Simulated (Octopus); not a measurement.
## WO3 under changes of volume

One of the cells (13.785 Å³/atom); the others are scaled copies at fixed shape and fractional positions:

```
W O
1.0
     3.80620    0.00000    0.00000
     0.00000    3.80620    0.00000
     0.00000    0.00000    3.80620
W O
1 3
Direct
  0.00000 0.00000 0.00000
  0.50000 0.00000 0.00000
  0.00000 0.50000 0.00000
  0.00000 0.00000 0.50000
```

The cell comes from a database or a generator and needn't be the stable form of this composition.

```yaml
Program: Octopus 16.4
Functional: PBEsol
Potentials_or_basis: pseudodojo_pbesol (PseudoDojo 0.4, PBEsol)
Grid_spacing: 0.115 Å
k_mesh: 7 × 7 × 7
Occupations: fermi-dirac, width 0.05 eV
Spin: no spin polarisation
```

```tsv
volume (Å³/atom)	energy over the lowest point (meV/atom)	gap on the mesh (eV)
12.958	33.38	0.74
13.234	11.54	0.71
13.510	1.68	0.68
13.785	0.00	0.66
14.061	5.18	0.63
14.337	19.23	0.60
14.612	?	?
```

Question: What does the run at 14.612 Å³/atom give?

Answer: Energy over the lowest point 40.10 meV/atom; gap on the mesh 0.57 eV.

Worked out: A Birch-Murnaghan fit of order 3 (a polynomial in V^(-2/3)) to the other rows has its minimum at 13.70 Å³/atom with B0 = V·E''(V) = 238 GPa and B' = 5.6. It gives 38.22 meV/atom at 14.612 Å³/atom, against the run's 40.10. A straight line through the other rows of the gap, of slope -1.36 eV per unit of ln V, extrapolates to 0.58 eV, against the run's 0.57.

Energies are extrapolated to zero smearing.

Caveats: spin-orbit coupling is left out, which moves the levels of the heavy elements; an odd mesh through Γ misses points on the zone boundary, where band edges often lie.

Cost: 7 timed runs behind this (PBEsol equation of state; inputs of 4 atoms) needed 4.8 to 5.3 min of wall time each (median 5 min), on one thread of Arm Neoverse V1. Launch command: `OMP_NUM_THREADS=1 octopus > out.log`. The hosts were shared, so the times are rough.
